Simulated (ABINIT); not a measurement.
Wanted: the native input for an ABINIT 10.8.3 (patched build) run.

- Task: equation of state
- Functional: PBEsol
- Potentials or basis: PseudoDojo NC SR PBEsol v0.4.1 standard
- Cutoff: 1197 eV
- k mesh: 9 × 9 × 9
- Occupations: fermi-dirac, width 0.05 eV
- Spin: no spin polarisation

The system is AlRh.

```xyz
2
Lattice="2.9773 0.0000 0.0000 0.0000 2.9773 0.0000 0.0000 0.0000 2.9773" Properties=species:S:1:pos:R:3 pbc="T T T"
Rh    1.4887    1.4887    1.4887
Al    0.0000    0.0000    0.0000
```

The cell comes from a database or a generator and needn't be the stable form of this composition.

The input as run:

run.abi

```
# Datasets: one volume each
ndtset 7
getwfk -1
scalecart1 3*0.9795861087
scalecart2 3*0.9864848297
scalecart3 3*0.9932883884
scalecart4 3*1.0000000000
scalecart5 3*1.0066227096
scalecart6 3*1.0131594038
scalecart7 3*1.0196128224

# Pseudopotentials
pp_dirpath "./"
pseudos "Rh.upf, Al.upf"

# Structure
acell 3*1.0 Angstrom
rprim
     2.9773224700     0.0000000000     0.0000000000
     0.0000000000     2.9773224700     0.0000000000
     0.0000000000     0.0000000000     2.9773224700
ntypat 2
znucl 45 13
natom 2
typat 1 2
xred
     0.5000000000     0.5000000000     0.5000000000
     0.0000000000     0.0000000000     0.0000000000

# Plane-wave basis
ecut 44.0

# k points
kptopt 1
ngkpt 9 9 9
nshiftk 1
shiftk 0.0 0.0 0.0

# Exchange and correlation
ixc -116133

# Bands and occupations
nband 14
occopt 3
tsmear 0.05 eV

# SCF cycle
nstep 100
tolvrs 1.0e-10

# Output
iomode 3
prtwf 1
prtden 0
prteig 0
prtebands 0
```

Potentials or basis: PseudoDojo NC SR PBEsol v0.4.1 standard.

Command:

```console
$ abinit run.abi > log 2>&1
```

Results of the run:

```
Equilibrium volume                      : 13.13 Å³/atom
Bulk modulus                            : 213 GPa
Pressure derivative of the bulk modulus : 4.5
```

Caveat: pressures at fixed basis lie under the slope of the energies.

Wall time 3.1 min on 1 thread of Arm Neoverse V2, with other jobs on the host, peak memory 0.12 GiB.
